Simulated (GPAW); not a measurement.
Crystal: HgSe.

```
CELL_PARAMETERS angstrom
0.00000 3.03900 3.03900
3.03900 0.00000 3.03900
3.03900 3.03900 0.00000
ATOMIC_POSITIONS crystal
Hg 0.00000 0.00000 0.00000
Se 0.75000 0.75000 0.75000
```

| Item | Value |
| --- | --- |
| Program | GPAW 26.7.0 |
| Task | relaxation of cell and atoms |
| Functional | RPBE |
| Dispersion | D3(BJ) |
| Potentials or basis | the program's PAW data sets (release 1.2.1) made for this functional |
| Cutoff | 600 eV |
| Basis | pw |
| k mesh | 8 × 8 × 8 |
| Occupations | fermi-dirac, width 0.05 eV |
| Spin | no spin polarisation |

At the start: pressure -2.0 GPa; volume 28.07 Å³/atom.

Q: How do energy, volume and symmetry change on relaxing?

A: Over 9 steps the energy falls by 5.9 meV/atom and the volume is 27.01 Å³/atom (-3.8 %); space group F-43m (No. 216, to 0.05 Å).

Step by step:
```csv
step,energy change (eV),largest force (eV/Å),pressure (GPa),volume (Å³)
1,0.0000,0.0000,-1.97,56.13
2,-0.0033,0.0000,-1.69,55.84
3,-0.0080,0.0000,-1.16,55.31
4,-0.0114,0.0000,-0.42,54.62
5,-0.0114,0.0000,0.43,53.87
6,-0.0115,0.0000,0.42,53.89
7,-0.0115,0.0000,0.38,53.92
8,-0.0116,0.0000,0.33,53.96
9,-0.0117,0.0000,0.27,54.01
```

Final structure:
```xyz
2
Lattice="0.0000 3.0002 3.0002 3.0002 0.0000 3.0002 3.0002 3.0002 0.0000" Properties=species:S:1:pos:R:3 pbc="T T T"
Hg    0.0000    0.0000    0.0000
Se    4.5003    4.5003    4.5003
```

Caveat: the real-space grid changes only in steps as the cell moves; pairwise dispersion overbinds metals, which lowers pressure and volume.

Cost: the RPBE+D3(BJ) cell relaxation behind this (2 atoms in its input) took 2.3 min of wall time on one thread of Arm Neoverse V1. The host was shared with other jobs.
